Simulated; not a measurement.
LiPb, DFT, PBEsol, all-electron LAPW, scalar-relativistic, run on 1 thread of Intel(R) Xeon(R) Platinum 8375C CPU @ 2.90GHz (Ice Lake) on a shared host.

The cell is COD entry 1523130, as deposited and not checked against the literature; nothing was relaxed. The listed cell was then made from it by scaling, straining or moving an atom.

Command: `dft run input.yaml --threads 1 --pin off --max-ram 3072MiB --backend cpu --events-out ev --progress --plain --runs-dir out`

```yaml
crystal:
  lattice:
    - [2.5433702896, 1.4684155213, 2.06267]
    - [-2.5433702896, 1.4684155213, 2.06267]
    - [0.0, -2.9368310427, 2.06267]
  atoms:
    - { symbol: Li, position: [0.5, 0.5, 0.5] }
    - { symbol: Pb, position: [0.0, 0.0, 0.0] }
kpoints:
  mp_grid: { grid: [10, 10, 10] }
  band_path:
    path:
      - [0.0, 0.0, 0.0]
      - [0.5, 0.0, 0.0]
      - [0.5, -0.5, 0.5]
      - [0.4955261129, -0.5044738871, 0.4955261129]
      - [0.4955261129, 0.4955261129, 0.4955261129]
      - [0.0, 0.0, 0.0]
      - [0.5, -0.5, 0.0]
    npoints: 5
scf:
  occupations: { method: fermi_dirac, width: 0.03 }
hamiltonian:
  xc: pbesol
  pseudopotentials: { kind: all_electron, lapw: { basis_error: 0.001 } }
output:
  forces: true
  stress: true
  eigenvalues: true
```

Q: How large is the problem that the program sets up?

A: 116 irreducible k-points, 179 plane waves at Γ, 24 bands.

Q: Estimate the wall time and the peak memory.

A: 15 s of wall time for 8 SCF iterations, with a peak of 0.41 GiB. Times on shared machines scatter by tens of per cent.
